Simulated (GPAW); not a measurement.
InTe: relaxation of cell and atoms with RPBE+D4

InTe:

```
Te In
1.0
     0.00000    3.08000    3.08000
     3.08000    0.00000    3.08000
     3.08000    3.08000    0.00000
Te In
1 1
Direct
  0.50000 0.50000 0.50000
  0.00000 0.00000 0.00000
```

```
Program             : GPAW 26.7.0
Task                : relaxation of cell and atoms
Functional          : RPBE
Dispersion          : D4
Potentials or basis : the program's PAW data sets (release 1.2.1) made for this functional
Cutoff              : 600 eV
Basis               : pw
k mesh              : 8 × 8 × 8
Occupations         : fermi-dirac, width 0.05 eV
Spin                : no spin polarisation
Target pressure     : 2 GPa
Maxiter             : 150
Optimizer           : BFGS
Fmax                : 0.01 eV/Å
Max steps           : 60
Target pressure     : 2 GPa
Convergence         : density=1e-05 forces=0.0001
```

* Relaxed volume: 28.06 Å³/atom
* Relaxed cell: a = 4.298 Å, b = 4.298 Å, c = 4.298 Å, α = 60.00°, β = 60.00°, γ = 60.00°
* Space group after relaxing (to 0.05 Å): Fm-3m (No. 225)
* Energy change on relaxing (the enthalpy is what falls): +6.6 meV/atom
* Ionic steps: 4
* Pressure after relaxing: 2.0 GPa
* Band gap on the k mesh: none (metal or under the smearing width)
* Dispersion energy per atom: -0.800 eV

Step by step:
| step | energy change (eV) | largest force (eV/Å) | pressure (GPa) | volume (Å³) |
| --- | --- | --- | --- | --- |
| 1 | 0.0000 | 0.0000 | -0.10 | 58.44 |
| 2 | 0.0003 | 0.0000 | 0.29 | 57.96 |
| 3 | 0.0148 | 0.0000 | 2.13 | 56.00 |
| 4 | 0.0132 | 0.0000 | 1.99 | 56.13 |

Final structure:
```cif
data_structure
_symmetry_space_group_name_H-M 'P 1'
_symmetry_Int_Tables_number 1
_cell_length_a 4.2977
_cell_length_b 4.2977
_cell_length_c 4.2977
_cell_angle_alpha 60.000
_cell_angle_beta 60.000
_cell_angle_gamma 60.000
_cell_volume 56.13
loop_
_atom_site_label
_atom_site_type_symbol
_atom_site_fract_x
_atom_site_fract_y
_atom_site_fract_z
_atom_site_occupancy
Te1 Te 0.50000 0.50000 0.50000 1
In1 In 0.00000 0.00000 0.00000 1
```

Levels at points of the mesh, in eV from the Fermi level:
```tsv
k point	band 6	band 7	band 8	band 9	band 10	band 11	band 12	band 13
(0.00, 0.00, 0.00)	-13.04	-2.09	-1.89	-1.89	-1.89	5.29	5.29	5.29
(0.50, 0.00, 0.00)	-11.76	-7.38	-1.61	-1.61	1.00	1.75	1.75	2.20
(0.50, 0.50, 0.00)	-11.04	-5.70	-4.15	-3.63	-3.63	2.52	7.02	7.02
(0.50, 0.50, 0.50)	-11.76	-7.38	-1.61	-1.61	1.00	1.75	1.75	2.20
```

Run time: 120 s on 1 thread of Arm Neoverse V1, with other jobs on the host, peak memory 0.3 GiB.

Caveat: the real-space grid changes only in steps as the cell moves; pairwise dispersion overbinds metals, which lowers pressure and volume. The run has no spin-orbit coupling, so splittings on Te are missing.
